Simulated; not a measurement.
TiAs:

```
CELL_PARAMETERS angstrom
3.65000 0.00000 0.00000
-1.82500 3.16099 0.00000
0.00000 0.00000 12.30000
ATOMIC_POSITIONS crystal
As 0.66667 0.33333 0.25000
As 0.33333 0.66667 0.75000
As 0.00000 0.00000 0.50000
As 0.00000 0.00000 0.00000
Ti 0.66667 0.33333 0.87500
Ti 0.33333 0.66667 0.37500
Ti 0.66667 0.33333 0.62500
Ti 0.33333 0.66667 0.12500
```

* Program: an electronic-structure code
* Task: relaxation of cell and atoms
* Functional: PBEsol
* Potentials or basis: built-in PAW
* Cutoff: 420 eV (not typed: the program's choice for these potentials)
* k mesh: 8 × 8 × 3
* Occupations: fermi-dirac, width 0.05 eV
* Spin: no spin polarisation

At the start: volume 17.74 Å³/atom.

Q: How do energy, volume and symmetry change on relaxing?

A: It ends after 6 steps and the volume is 16.77 Å³/atom (-5.5 %); space group P6_3/mmc (No. 194, to 0.05 Å).

The path:
| step | energy change (eV) | largest force (eV/Å) | volume (Å³) |
| --- | --- | --- | --- |
| 1 | 0.0000 | 0.8910 | 141.91 |
| 2 | -0.3496 | 0.0077 | 131.86 |
| 3 | -0.3637 | 0.0587 | 134.88 |
| 4 | -0.3658 | 0.0247 | 134.14 |
| 5 | -0.3659 | 0.0001 | 134.16 |
| 6 | -0.3649 | 0.0001 | 134.16 |

Final structure:
```yaml
crystal:
  lattice:
    - [3.59751, 0.00000, 0.00000]
    - [-1.79876, 3.11554, 0.00000]
    - [0.00000, 0.00000, 11.96942]
  atoms:
    - { symbol: As, position: [0.66667, 0.33333, 0.25000] }
    - { symbol: As, position: [0.33333, 0.66667, 0.75000] }
    - { symbol: As, position: [0.00000, 0.00000, 0.50000] }
    - { symbol: As, position: [0.00000, 0.00000, 0.00000] }
    - { symbol: Ti, position: [0.66667, 0.33333, 0.88304] }
    - { symbol: Ti, position: [0.33333, 0.66667, 0.38304] }
    - { symbol: Ti, position: [0.66667, 0.33333, 0.61696] }
    - { symbol: Ti, position: [0.33333, 0.66667, 0.11696] }
```

Caveat: the plane-wave basis is chosen anew once the cell has moved, so the energies of steps on either side of that aren't comparable; the PAW data sets come from PBE, with cores solved anew for the run's functional, which leaves a small shift of forces and pressure.

Run time: the PBEsol cell relaxation behind this (8 atoms in its input) took 18 s of wall time on 4 threads of Arm Neoverse V2, with a peak memory of 0.64 GiB. Launch command: `dft run input.yaml --threads 4 --pin off --max-ram 11264MiB --backend cpu --events-out ev --progress --plain --runs-dir out`. The host was shared with other jobs. The program was a development build.
